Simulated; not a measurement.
Computed with DFT PBE, scalar-relativistic, plane waves, PAW.

Plane waves to 420 eV, a k mesh through Γ of 12×12×8 on the computed 2-atom cell and Gaussian smearing (0.10 eV); no spin polarisation.

```
CELL_PARAMETERS angstrom
4.02996 0.00000 0.00000
-2.01498 3.49004 0.00000
0.00000 0.00000 4.71402
ATOMIC_POSITIONS crystal
Ca 0.00000 0.00000 0.96536
Zn 0.66667 0.33333 0.53464
```

(1) Is this geometry at equilibrium? Which atom feels the largest force?

(2) Give all forces and the stress.

Answers

(1) It isn't. Atom 1 (Ca) feels (0.00, 0.00, 0.50) eV/Å, 0.495 eV/Å in size, and symmetry-related atoms feel the same size.

(2)
| atom | Fx | Fy | Fz |
| --- | --- | --- | --- |
| Ca1 | 0.000 | 0.000 | 0.495 |
| Zn2 | 0.000 | 0.000 | -0.495 |
Stress (GPa, compression positive):
```
-1.92  0.00  0.00
 0.00 -1.92  0.00
 0.00  0.00 -3.36
```

The PBE single point behind this (2 atoms in its input) took 10 s of wall time on one thread (processor not recorded). The program was a development build.
